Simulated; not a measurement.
input.yaml

```yaml
crystal:
  lattice:
    - [0.0, 2.8795172824, 2.8795172824]
    - [2.8795172824, 0.0, 2.8795172824]
    - [2.8795172824, 2.8795172824, 0.0]
  atoms:
    - { symbol: "Y", position: [0.0, 0.0, 0.0] }
    - { symbol: Se, position: [0.5, 0.5, 0.5] }
basis:
  ecutwfc: 500
kpoints:
  mp_grid: { grid: [12, 12, 12] }
  band_path:
    path:
      - [[0.0, 0.0, 0.0], [0.5, 0.0, 0.5], [0.625, 0.25, 0.625]]
      - [[0.375, 0.375, 0.75], [0.0, 0.0, 0.0], [0.5, 0.5, 0.5], [0.5, 0.25, 0.75], [0.5, 0.0, 0.5]]
    npoints: 14
hamiltonian:
  xc: r2scan
scf:
  occupations: { method: gaussian, width: 0.1 }
  n_extra_bands: 6
output:
  forces: true
  stress: true
  eigenvalues: true
  populations: true
  dos: { projected: true, de: 0.02, nscf_kmesh: { grid: [18, 18, 18] } }
  bader: true
  write_density: true
  write_potential: true
  elf: true
  volumetric_format: npy
```

Run as
```bash
dft run input.yaml --threads 1 --pin off --max-ram 2560MiB --backend cpu --events-out ev --progress --plain --runs-dir out
```

Computed with an electronic-structure code, DFT r2SCAN, scalar-relativistic, plane waves, PAW.

From the run's log, abridged:

```
scf.n_extra_bands = 6 over 14 filled bands (N_el = 27.0): the run solves 20 bands
Pseudopotentials: kind: paw
Pseudopotential: Y, paw, valence charge 11, recommended cutoff 500 eV (meta_gga)
Pseudopotential: Se, paw, valence charge 16, recommended cutoff 500 eV (meta_gga)
Functional definition: r2SCAN
Crystal: 2 atoms, lattice volume = 47.752 Å³
Basis set: ecut = 500 eV, 1243 PW (Γ), exchange–correlation on 120×120×120 points (64 copies of the dense FFT grid, shifted against one another)
Bands: 20, of which v1, the nominal top of the filled ones, is band 14 counted from 1 (13 counted from 0)
Symmetry: 48 space group operations
Space group: Fm-3m (ITA 225), of the structure as read, at distance tolerance 3.6e-5 Å
k-points: 72 of 1728
Initial density: superposition of atomic densities (neutral atoms: chi_scale 0, normalization atom), corrected by the library's trained network
Initial wavefunctions: pseudopotential atomic-orbital guess
Functional: x = r2scan, c = r2scan; τ floored in thin density (d = 2e-4 eV/Å³)
SCF iter   1: F=—  HF=-9341.848178 eV  |F-HF|=—  |Δ(HF+E_count)|=         —  Δρ=5.99e-3  dr2=2.84e-2  dr2_τ=9.95e-3  ethr=1.77e-3  ⟨swp⟩=5.7  Hψ=6904  notcnv=0
SCF iter   2: F=—  HF=-9341.897271 eV  |F-HF|=—  |Δ(HF+E_count)|=   4.91e-2  Δρ=4.00e-3  dr2=1.26e-2  dr2_τ=1.33e-4  ethr=1.05e-4  ⟨swp⟩=3.0  Hψ=3336  notcnv=0  defer=102
SCF iter   3: F=—  HF=-9341.894790 eV  |F-HF|=—  |Δ(HF+E_count)|=   2.48e-3  Δρ=1.14e-3  dr2=1.04e-3  dr2_τ=4.18e-5  ethr=4.68e-5  ⟨swp⟩=2.0  Hψ=1664  notcnv=0  defer=102
SCF iter   4: F=—  HF=-9341.894703 eV  |F-HF|=—  |Δ(HF+E_count)|=   8.75e-5  Δρ=5.52e-4  dr2=6.90e-5  dr2_τ=4.88e-6  ethr=3.86e-6  ⟨swp⟩=2.4  Hψ=2271  notcnv=0  defer=102
SCF iter   5: F=—  HF=-9341.894738 eV  |F-HF|=—  |Δ(HF+E_count)|=   3.51e-5  Δρ=1.45e-4  dr2=1.42e-5  dr2_τ=3.00e-7  ethr=2.56e-7  ⟨swp⟩=2.6  Hψ=1929  notcnv=0  defer=102
SCF iter   6: F=—  HF=-9341.894742 eV  |F-HF|=—  |Δ(HF+E_count)|=   4.84e-6  Δρ=3.34e-5  dr2=6.75e-7  dr2_τ=2.20e-8  ethr=5.26e-8  ⟨swp⟩=2.0  Hψ=1652  notcnv=0  defer=102
SCF iter   7: F=-9341.894743 eV  HF=-9341.894743 eV  |F-HF|=4.91e-8  |Δ(HF+E_count)|=   7.20e-7  Δρ=8.07e-6  dr2=4.83e-8  dr2_τ=6.82e-10  ethr=3.70e-10  ⟨swp⟩=12.1  Hψ=10166  notcnv=0
SCF 1 converged in 7 iterations: F = -9341.894743 eV  dr2 = 4.83e-8
  Residual-converged pass: ⟨swp⟩=1.0  Hψ=1728  notcnv=0  max |occ|·‖R‖ = 6.9e-9 eV (tolerance 1.0e-8 eV) dr2=4.83e-8  dr2_τ=6.82e-10  dr2_onsite=6.34e-10  max |Δocc| = 7.7e-11
SCF converged after 7 iterations
Free energy (F): -9341.894743 eV
Harris-Foulkes:  -9341.894743 eV  (|F-HF|=4.91e-8)
Internal energy: -9341.892060 eV  (E = F + TS)
E sigma→0 (E₀):  -9341.893401 eV
Entropy (-TS):   -0.002683 eV (-1.342 meV/atom)
Fermi energy:    12.905098 eV
--- Per-component energies (eV) ---
  E_band       = -457.127986
  E_kinetic    = 427.354524
  E_local      = -2908.302731  (includes V_loc(G=0)·N_el)
  E_nonlocal   = -546.190094
  E_hartree    = 1363.048680
  E_xc         = -268.844835
  E_vxc        = -330.887950  (∫ρ·V_xc dr)
  E_paw        = -4766.562383  (= ΣΔE_a)
  E_vpaw       = 157.676084  (= ΣTr[D̂ρ^β])
  E_aug_tail   = -0.000203  (compensation charges beyond the density's cutoff)
  E_vtau       = 17.127881  (kinetic-family band-sum trace: ∫τ·v_τ [+ j·A + Jᵃ·Aᵃ] dr)
  E_ewald      = -2640.476295
  E_core_change = -1.918724  (= ΣΔE_core)
  E_smearing   = -0.002683  (= −TS)
--- Forces (eV/Å), atoms counted from 1 ---
  atom   1  Y      0.00000000     0.00000000     0.00000000
  atom   2  Se     0.00000000     0.00000000     0.00000000
--- Stress (GPa, compression-positive) ---
       -0.003473       0.000000       0.000000
        0.000000      -0.003473       0.000000
        0.000000       0.000000      -0.003473
  P = ⅓ Tr σ = -0.0035 GPa (-0.035 kbar)
--- Band table (eV; the first three rows and the last of 72) ---
  k-point 0: bands = ["-37.2458", "-37.2458", "-37.2349", "-37.2349", "-37.2349", "-32.5847", "-11.8898", "-11.8898", "-11.8898", "-3.1153", "9.3714", "9.3714", "9.3714", "12.6758", "12.6758", "12.6758", "13.4762", "13.4762", "13.9292", "19.4137"]
  k-point 1: bands = ["-37.2458", "-37.2458", "-37.2349", "-37.2349", "-37.2349", "-32.5837", "-11.9093", "-11.8909", "-11.8909", "-3.0515", "8.9422", "9.1716", "9.1716", "12.7691", "12.8081", "12.8081", "13.7875", "13.7875", "14.3483", "19.6914"]
  k-point 2: bands = ["-37.2459", "-37.2459", "-37.2349", "-37.2349", "-37.2349", "-32.5808", "-11.9616", "-11.8936", "-11.8936", "-2.8737", "8.0435", "8.7301", "8.7301", "12.9119", "13.1488", "13.1488", "14.6052", "14.6052", "15.3623", "20.3142"]
  k-point 71: bands = ["-37.2465", "-37.2458", "-37.2348", "-37.2348", "-37.2345", "-32.5630", "-12.0242", "-12.0242", "-11.9846", "-2.3091", "7.2782", "7.3494", "7.3494", "13.7112", "13.7112", "15.3140", "15.8632", "16.0877", "20.2335", "20.4456"]
--- Löwdin populations: 2 sites ---
  site symbol q [e]
     0      Y     10.6001
     1     Se     16.3307
  spilling = 0.002562 (of n_electrons = 27.000000)
--- Bader charges: 2 sites ---
  site symbol charge [e]  shift [e]
     0      Y      1.6837     0.0000
     1     Se     -1.6837     0.0000
  estimated error of the sums over rays = 3.8e-4 e
```

The calculation finished and met its thresholds.

It took 35 s on 1 thread of Arm Neoverse V1, with other jobs on the host, peak memory 0.48 GiB.

Spin polarisation was left out, and a magnetic state may lie lower.